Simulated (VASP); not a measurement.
The system is Nb2N.

```xyz
3
Lattice="3.1574 0.0000 0.0000 -1.5787 2.7344 0.0000 0.0000 0.0000 4.8567" Properties=species:S:1:pos:R:3 pbc="T T T"
Nb    0.0000    1.8229    3.6308
Nb    1.5787    0.9115    1.2259
N     0.0000    0.0000    2.4283
```

The cell comes from a database or a generator and needn't be the stable form of this composition.

| Property | Result |
| --- | --- |
| Program | VASP 6.6.1 |
| Task | single point |
| Functional | PBE |
| Potentials or basis | VASP PAW PBE potentials, release 64 (Nb_sv, N) |
| Cutoff | 520 eV |
| k mesh | 10 × 10 × 6 |
| Occupations | fermi-dirac, width 0.05 eV |
| Spin | no spin polarisation |

On this cell: pressure -3.8 GPa; largest force 0.242 eV/Å; band gap on the k mesh none (metal or under the smearing width).

The same run follows on a disturbed copy (atoms moved at random, drawn with an rms of 0.05 Å):

```
Nb N
1.0
     3.15742    0.00000    0.00000
    -1.57871    2.73441    0.00000
     0.00000    0.00000    4.85669
Nb N
2 1
Direct
  0.34167 0.66786 0.74432
  0.67645 0.33404 0.25912
  0.00906 0.00985 0.49888
```

Problem. What does the disturbed cell give?

Solution. The energy (extrapolated to zero smearing) moves by +2.8 meV/atom; pressure -2.2 GPa; largest force 0.487 eV/Å; band gap on the k mesh none (metal or under the smearing width).

Forces in eV/Å, atoms in the order of the input:
```
Nb  -0.067  0.153  0.265
Nb  -0.117  0.162 -0.444
N    0.184 -0.315  0.179
```

Stress tensor (GPa, compression positive):
```
-2.13 -0.06  0.21
-0.06 -2.17 -0.05
 0.21 -0.05 -2.40
```

Timing: of two timed runs behind this (PBE single point; inputs of 3 atoms), the shorter took 37 s of wall time and the longer 2.2 min, on one MPI rank of Intel Xeon 6975P-C (Granite Rapids). Launch command: `mpirun -np 1 vasp_std > vasp.out`. The hosts were shared with other jobs, which can slow a run.
